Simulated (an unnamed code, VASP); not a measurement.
Two plane-wave programs on TiH

Contents of POSCAR:

```
TiH
1.0
    2.9474928546      0.0000000000      0.0000000000
    0.0000000000      2.9474928546      0.0000000000
    0.0000000000      0.0000000000      4.5681404800
Ti H
2 2
Direct
    0.0000000000      0.5000000000      0.0000000000
    0.5000000000      0.0000000000      0.5000000000
    0.0000000000      0.0000000000      0.7500000000
    0.0000000000      0.0000000000      0.2500000000
```

INCAR.step1

```
ALGO = Normal
EDIFF = 1E-5
ENCUT = 520
GGA = PE
ISIF = 2
ISMEAR = -1
LASPH = T
LCHARG = F
LREAL = F
LWAVE = T
NBANDS = 21
NELM = 60
PREC = Accurate
SIGMA = 0.05
```

INCAR.step2

```
AEXX = 0.5
ALGO = Normal
EDIFF = 1E-6
ENCUT = 520
GGA = PE
HFSCREEN = 0.2
ISIF = 2
ISMEAR = -1
ISTART = 1
LASPH = T
LCHARG = F
LHFCALC = T
LREAL = F
LWAVE = F
NBANDS = 21
NELM = 60
PREC = Accurate
PRECFOCK = Fast
SIGMA = 0.05
```

Contents of KPOINTS:

```
k-points
0
Gamma
  5 5 3
```

Contents of input.yaml:

```yaml
crystal:
  lattice:
    - [2.9474928546, 0.0, 0.0]
    - [0.0, 2.9474928546, 0.0]
    - [0.0, 0.0, 4.56814048]
  atoms:
    - { symbol: Ti, position: [0.0, 0.5, 0.0] }
    - { symbol: Ti, position: [0.5, 0.0, 0.5] }
    - { symbol: H, position: [0.0, 0.0, 0.75] }
    - { symbol: H, position: [0.0, 0.0, 0.25] }
hamiltonian:
  xc: { exchange: pbe, correlation: pbe, exx: { coeff: 0.5, omega: 0.2 } }
  pseudopotentials: { kind: paw }
kpoints:
  mp_grid: { grid: [5, 5, 3] }
scf:
  occupations: { method: fermi_dirac, width: 0.05 }
output:
  forces: true
  stress: true
  eigenvalues: true
  write_density: true
  write_potential: true
  elf: true
  volumetric_format: npy
```

The cell comes from a database or a generator and needn't be the stable form of this composition.

Alike in both runs: task single point; functional HSE(alpha, omega); k mesh 5 × 5 × 3; occupations fermi-dirac, width 0.05 eV; no spin polarisation.

```csv
,VASP,unnamed code
version,VASP 6.6.1,unnamed code
potentials or method,"VASP PAW PBE potentials, release 64 (Ti_sv, H)",unnamed-code PAW
plane-wave cutoff (eV),520,420
valence electrons in the cell,26,26
```

```tsv
	VASP	unnamed code	unnamed code less VASP
gap on the k mesh at the Fermi level (eV)	none	none	-
pressure (GPa)	-5.8	-5.5	+0.37
largest component of the traceless stress (GPa)	2.23	2.16	-0.067
```

A gap of «none» marks a metal or a gap that the smearing closes.

Caveats: the k mesh is coarse (spacing up to 0.46 Å⁻¹), so the values aren't converged, least of all with exact exchange; the PAW data sets were made with another functional, which shifts forces and pressure a little (VASP); the PAW data sets come from PBE, with cores solved anew for the run's functional, which leaves a small shift of forces and pressure (unnamed code); the thresholds are loose for stress (unnamed code).

Run times:

- unnamed code: 12 s of wall time on 1 NVIDIA H100 GPU, with 2 threads of an AMD EPYC 7R13 (Zen 3).

Each run was timed once on a host shared with other jobs, which can slow it. A run may also have computed things that aren't shown. The unnamed code was a development build. These times show the scale of the cost.
